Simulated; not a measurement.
A run of the program:

The input input.yaml:

```yaml
crystal:
  lattice:
    - [-1.6624996, 1.6624996, 5.70069652]
    - [1.6624996, -1.6624996, 5.70069652]
    - [1.6624996, 1.6624996, -5.70069652]
  atoms:
    - { symbol: Ta, position: [0.74958442, 0.74958442, 0.0] }
    - { symbol: Ta, position: [0.49958442, 0.99958442, 0.5] }
    - { symbol: P, position: [0.16641757, 0.16641757, 0.0] }
    - { symbol: P, position: [0.91641757, 0.41641757, 0.5] }
hamiltonian:
  xc: pbe
  pseudopotentials: { kind: paw }
kpoints:
  mp_grid: { grid: [11, 11, 11] }
scf:
  occupations: { method: gaussian, width: 0.027 }
output:
  forces: true
  stress: true
  eigenvalues: true
```

Potentials or basis: built-in PAW.

Launch:

```bash
$ dft run input.yaml --threads 2 --pin off --max-ram 5632MiB --backend cpu --events-out ev --progress --plain --runs-dir out
```

Hardware: 2 threads of Intel(R) Xeon(R) 6975P-C (Granite Rapids), with other jobs on the host.

**Question.** Estimate the wall time of this run.

**Answer.** It took 3.5 s on 2 threads of Intel(R) Xeon(R) 6975P-C (Granite Rapids) (shared host), peak memory 0.52 GiB. Counts: scf iterations 6, plane waves 1215, k points 126, bands 22.
